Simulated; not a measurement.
SiO2 (Cristobalite):

```
Si O
1.0
     4.98200    0.00000    0.00000
     0.00000    4.98200    0.00000
     0.00000    0.00000    6.96300
Si O
4 8
Direct
  0.79897 0.20103 0.75000
  0.70103 0.70103 0.50000
  0.20103 0.79897 0.25000
  0.29897 0.29897 0.00000
  0.10347 0.23989 0.82187
  0.26011 0.60347 0.07187
  0.89653 0.76011 0.32187
  0.73989 0.39653 0.57187
  0.60347 0.26011 0.92813
  0.76011 0.89653 0.67813
  0.39653 0.73989 0.42813
  0.23989 0.10347 0.17813
```

- Program: an electronic-structure code
- Task: relaxation of cell and atoms
- Functional: BLYP
- Potentials or basis: built-in PAW
- Cutoff: 420 eV (not typed: the program's choice for these potentials)
- k mesh: 6 × 6 × 4
- Occupations: fermi-dirac, width 0.05 eV
- Spin: no spin polarisation

At the start: volume 14.40 Å³/atom.

Problem. How do energy, volume and symmetry change on relaxing?

Solution. It ends after 12 steps and the volume is 16.02 Å³/atom (+11.3 %); space group P4_12_12 (No. 92, to 0.05 Å).

The path:
```
step  energy change (eV)  largest force (eV/Å)  volume (Å³)
   1              0.0000                0.4066       172.82
   2             -0.1123                0.1817       177.29
   3             -0.1419                0.0576       182.43
   4             -0.1403                0.0259       184.38
   5             -0.1374                0.0061       185.35
   6             -0.2092                0.0063       185.35
   7             -0.2029                0.0133       189.68
   8             -0.1982                0.0073       190.96
   9             -0.1961                0.0010       191.48
  10             -0.2239                0.0011       191.48
  11             -0.2212                0.0012       192.29
  12             -0.2241                0.0011       192.29
```

Final structure:
```
CELL_PARAMETERS angstrom
5.15601 0.00000 0.00000
0.00000 5.15601 0.00000
0.00000 0.00000 7.23310
ATOMIC_POSITIONS crystal
Si 0.78582 0.21418 0.75000
Si 0.71418 0.71418 0.50000
Si 0.21418 0.78582 0.25000
Si 0.28582 0.28582 0.00000
O 0.07642 0.24403 0.83463
O 0.25597 0.57642 0.08463
O 0.92358 0.75597 0.33463
O 0.74403 0.42358 0.58463
O 0.57642 0.25597 0.91537
O 0.75597 0.92358 0.66537
O 0.42358 0.74403 0.41537
O 0.24403 0.07642 0.16537
```

Caveat: the plane-wave basis is chosen anew once the cell has moved, so the energies of steps on either side of that aren't comparable; the pressure holds a Pulay correction of +0.6 GPa for the finite cutoff; the volume moved by +11 % from the deposited cell, more than functionals usually miss; the PAW data sets come from PBE, with cores solved anew for the run's functional, which leaves a small shift of forces and pressure.

The BLYP cell relaxation behind this (12 atoms in its input) needed 74 s on 4 threads of Arm Neoverse V2, with a peak memory of 0.56 GiB. Command: `dft run input.yaml --threads 4 --pin off --max-ram 11264MiB --backend cpu --events-out ev --progress --plain --runs-dir out`. The host was shared, and the program was a development build.
